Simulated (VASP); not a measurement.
# TiO (P-62m) in VASP: a series of runs

The runs below take TiO through single point, with PBE.

All numbers are computed with VASP 6.6.1; they aren't measurements. Logs are shortened: lines on timing, memory, paths and dates and some standing lists are left out, and cuts for length are marked.

**1. The structure**

Symmetry: P-62m, No. 189, hexagonal system. Conventional cell: a = 4.989 Å, b = 4.989 Å, c = 2.873 Å, α = 90.00°, β = 90.00°, γ = 120.00°. Ti (site symmetry -62m) has 3 O at 1.97 Å as nearest neighbours. Ti (site symmetry -6) has 6 O at 2.10 Å as nearest neighbours. O (site symmetry m2m) has 5 Ti at 1.97 to 2.10 Å as nearest neighbours.

The cell comes from a database or a generator and needn't be the stable form of this composition.

**2. Single point, PBE**

INCAR reads:

```
ADDGRID = F
ALGO = Normal
EDIFF = 1E-6
ENCUT = 550
GGA = PE
ISIF = 2
ISMEAR = 0
LASPH = T
LCHARG = F
LREAL = F
LWAVE = F
NELM = 100
PREC = Accurate
SIGMA = 0.05
```

KPOINTS reads:

```
k-points
0
Gamma
  2 2 2
```

POSCAR reads:

```
TiO
1.0
    4.9890877720      0.0000000000      0.0000000000
   -2.4945438860      4.3206767523      0.0000000000
    0.0000000000      0.0000000000      2.8733134400
Ti O
3 3
Direct
    0.0000000000      0.0000000000      0.0000000000
    0.3333333333      0.6666666667      0.5000000000
    0.6666666667      0.3333333333      0.5000000000
    0.0000000000      0.3944407600      0.0000000000
    0.3944407600      0.0000000000      0.0000000000
    0.6055592400      0.6055592400      0.0000000000
```

Potentials or basis: VASP PAW PBE potentials, release 64 (Ti_sv, O).

On the command line:

```sh
> cat potpaw_PBE.64/Ti_sv/POTCAR potpaw_PBE.64/O/POTCAR > POTCAR
> mpirun -np 1 vasp_std > vasp.out
```

OUTCAR:

```text
EDIFF = 1E-6
   ENCUT = 550
   GGA = PE
   ISIF = 2
   ISMEAR = 0
   LASPH = T
   LREAL = F
   NELM = 100
   PREC = Accurate

 Found      4 irreducible k-points:

 Following reciprocal coordinates:
            Coordinates               Weight
  0.000000  0.000000  0.000000      1.000000
  0.500000  0.000000  0.000000      3.000000
  0.000000  0.000000  0.500000      1.000000
  0.500000  0.000000  0.500000      3.000000
   k-points           NKPTS =      4   k-points in BZ     NKDIM =      4   number of bands    NBANDS=     32
   number of dos      NEDOS =    301   number of ions     NIONS =      6
   total plane-waves  NPLWV =  38400
   dimension x,y,z NGX =    40 NGY =   40 NGZ =   24
   dimension x,y,z NGXF=    80 NGYF=   80 NGZF=   48
   ions per type =               3   3
   NGX,Y,Z   is equivalent  to a cutoff of  13.33, 13.33, 13.89 a.u.
   NGXF,Y,Z  is equivalent  to a cutoff of  26.66, 26.66, 27.77 a.u.
 SYSTEM =  unknown system
   PREC   = accura    normal or accurate (medium, high low for compatibility)
   ISTART =      0    job   : 0-new  1-cont  2-samecut
   ICHARG =      2    charge: 1-file 2-atom 10-const
   ISPIN  =      1    spin polarized calculation?
   LNONCOLLINEAR =      F non collinear calculations
   LSORBIT =      F    spin-orbit coupling
   LASPH  =      T    aspherical Exc in radial PAW
   ENCUT  =  550.0 eV  40.42 Ry    6.36 a.u.   9.54  9.54  5.49*2*pi/ulx,y,z
   NELM   =    100;   NELMIN=  2; NELMDL= -5     # of ELM steps
   EDIFF  = 0.1E-05   stopping-criterion for ELM
   LREAL  =      F    real-space projection
   EDIFFG = 0.1E-04   stopping-criterion for IOM
   NSW    =      0    number of steps for IOM
   IBRION =     -1    ionic relax: 0-MD 1-quasi-New 2-CG
   NFREE  =      0    steps in history (QN), initial steepest desc. (CG)
   ISIF   =      2    stress and relaxation
   ISYM   =      2    0-nonsym 1-usesym 2-fastsym
   POTIM  = 0.5000    time-step for ionic-motion
   TEBEG  =    0.0;   TEEND  =   0.0 temperature during run
   PSTRESS=    0.0 pullay stress
   NELECT =      54.0000    total number of electrons
   NUPDOWN=      -1.0000    fix difference up-down
   EMIN   =  10.00;   EMAX   =-10.00  energy-range for DOS
   EFERMI =   0.00;   METHOD = LEGACY
   ISMEAR =     0;   SIGMA  =   0.05  broadening in eV -4-tet -1-fermi 0-gaus
   EFERMI_NEDOS =   21; number of points for ismear=-14 and -15
   IALGO  =     38    algorithm
   IMIX   =      4    mixing-type and parameters
     AMIX     =   0.40;   BMIX     =  1.00
     AMIX_MAG =   1.60;   BMIX_MAG =  1.00
  volume/ion in A,a.u.               =      10.32        69.66
  Fermi-wavevector in a.u.,A,eV,Ry     =   1.563942  2.955423 33.278709  2.445916
  Thomas-Fermi vector in A             =   2.666639
   LORBIT       =      0    0 simple, 1 ext, 2 COOP (PROOUT), +10 PAW based schemes
   GGA     = PE    functional components
   LHFCALC =     F    Hartree Fock is set to
   AEXX    =    0.0000 exact exchange contribution
   IVDW    =     0    specifies the selected vdW correction
   LEPSILON=     F    determine dielectric tensor
   LRPA    =     F    only Hartree local field effects (RPA)
 non-spin polarized calculation
 Gauss-broadening in eV      SIGMA  =   0.05
  energy-cutoff  :      550.00
  volume of cell :       61.94
 maximum number of plane-waves:      1846
 NGX is ok and might be reduce to    40
   NGX = 19   NGY = 19   NGZ = 11

 number of electron      54.0000004 magnetization

 Free energy of the ion-electron system (eV)
  ---------------------------------------------------
  ext. energy  EPLUGINS =         0.00000000
  ---------------------------------------------------
  free energy    TOTEN  =       -54.39153819 eV

  energy without entropy =      -54.39153819  energy(sigma->0) =      -54.39153819

 E-fermi :  10.5311     XC(G=0): -12.4639

 val. band max:       10.1991059413   @ k =   0.5000   0.0000   0.5000
 cond. band min:      10.9762222637   @ k =   0.0000   0.0000   0.0000
 fundamental gap:      0.7771163223
 Fermi energy:        10.5311410138

 k-point     1 :       0.0000    0.0000    0.0000
  band No.  band energies     occupation
      1     -47.7268      2.00000
      2     -47.6486      2.00000
      3     -46.9449      2.00000
      4     -24.1605      2.00000
      5     -24.1605      2.00000
      6     -23.9026      2.00000
[... 24 lines left out ...]
     31      11.4111      0.00000
     32      11.4124      0.00000

 k-point     2 :       0.5000    0.0000    0.0000
  band No.  band energies     occupation
      1     -47.7001      2.00000
      2     -47.6745      2.00000
      3     -46.9460      2.00000
      4     -24.2190      2.00000
      5     -24.0693      2.00000
      6     -23.9158      2.00000
[... 24 lines left out ...]
     31      11.9802      0.00000
     32      12.0800      0.00000

 k-point     3 :       0.0000    0.0000    0.5000
  band No.  band energies     occupation
      1     -47.6684      2.00000
      2     -47.5966      2.00000
      3     -46.9013      2.00000
      4     -24.4931      2.00000
      5     -24.2755      2.00000
      6     -24.0234      2.00000
[... 24 lines left out ...]
     31      11.8527      0.00000
     32      12.4434      0.00000

 k-point     4 :       0.5000    0.0000    0.5000
  band No.  band energies     occupation
      1     -47.6445      2.00000
      2     -47.6206      2.00000
      3     -46.9012      2.00000
      4     -24.4458      2.00000
      5     -24.3500      2.00000
      6     -24.0464      2.00000
[... 24 lines left out ...]
     31      12.1967      0.00000
     32      12.5452      0.00000

------------------------ aborting loop because EDIFF is reached ----------------------------------------

  FORCE on cell =-STRESS in cart. coord.  units (eV):
  Direction    XX          YY          ZZ          XY          YZ          ZX
  --------------------------------------------------------------------------------------
  -------------------------------------------------------------------------------------
  Total        3.2938580      3.2938580     -5.4107989      0.0000000      0.0000000     -0.0000000
  in kB       85.2039098     85.2039098   -139.9639058      0.0000000      0.0000000     -0.0000000
  external PRESSURE =      10.1479713 kB  Pullay stress =       0.0000000 kB

 VOLUME and BASIS-vectors are now :
 -----------------------------------------------------------------------------
  energy-cutoff  :      550.00
  volume of cell :       61.94
      direct lattice vectors                 reciprocal lattice vectors
     4.989087772  0.000000000  0.000000000     0.200437444  0.115722612  0.000000000
    -2.494543886  4.320676752  0.000000000     0.000000000  0.231445224  0.000000000
     0.000000000  0.000000000  2.873313440     0.000000000  0.000000000  0.348030252

 POSITION                                       TOTAL-FORCE (eV/Angst)
 -----------------------------------------------------------------------------------
      0.00000      0.00000      0.00000         0.000000      0.000000      0.000000
     -0.00000      2.88045      1.43666         0.000000      0.000000      0.000000
      2.49454      1.44023      1.43666        -0.000000     -0.000000      0.000000
     -0.98395      1.70425      0.00000        -0.152952      0.264920     -0.000000
      1.96790      0.00000      0.00000         0.305904      0.000000      0.000000
      1.51059      2.61643      0.00000        -0.152952     -0.264920      0.000000
 -----------------------------------------------------------------------------------
    total drift:                               -0.000001     -0.000002      0.000001

  FREE ENERGIE OF THE ION-ELECTRON SYSTEM (eV)
  ---------------------------------------------------
  free  energy   TOTEN  =       -54.3915381865 eV

  energy  without entropy=      -54.3915381865  energy(sigma->0) =      -54.39153819
```

Wall time 9.9 s (1 thread of Intel Xeon Platinum 8488C (Sapphire Rapids), shared host); peak memory 0.18 GiB.

The run converged, but some of its settings lie outside the range that counts as converged, so its numbers aren't taken as properties of the crystal.

What came out:

* Free energy: -54.3915 eV
* Pressure: 1.0 GPa
* Largest force: 0.306 eV/Å
* Band gap on the k mesh: none (metal or under the smearing width)

Caveat: the k mesh is coarse (spacing up to 1.09 Å⁻¹), so the values aren't converged; semilocal functionals often make such compounds metallic where correlation or magnetic order opens a gap, which also shifts bond lengths.

**3. Single point, PBE**

INCAR is that of step 2.

KPOINTS is that of step 2.

POSCAR reads:

```
TiO
1.0
    4.9890877720      0.0000000000      0.0000000000
   -2.4945438860      4.3206767523      0.0000000000
    0.0000000000      0.0000000000      2.8733134400
Ti O
3 3
Direct
    0.0160160000      0.0072290000     -0.0050380000
    0.3235960000      0.6568090000      0.4991360000
    0.6571210000      0.3260330000      0.4740560000
   -0.0081450000      0.3758410000      0.0271620000
    0.3870990000     -0.0125600000      0.0093680000
    0.6028860000      0.6045570000      0.0196310000
```

Potentials or basis: VASP PAW PBE potentials, release 64 (Ti_sv, O).

On the command line:

```sh
> cat potpaw_PBE.64/Ti_sv/POTCAR potpaw_PBE.64/O/POTCAR > POTCAR
> mpirun -np 1 vasp_std > vasp.out
```

Run time: 16 s. Hardware: 1 thread of Intel Xeon Platinum 8488C (Sapphire Rapids), shared host; peak memory 0.18 GiB.

The run converged, but some of its settings lie outside the range that counts as converged, so its numbers aren't taken as properties of the crystal.

What came out:

* Free energy: -54.0908 eV
* Pressure: 3.7 GPa
* Largest force: 2.116 eV/Å
* Band gap on the k mesh: none (metal or under the smearing width)

Caveat: the k mesh is coarse (spacing up to 1.09 Å⁻¹), so the values aren't converged; semilocal functionals often make such compounds metallic where correlation or magnetic order opens a gap, which also shifts bond lengths.
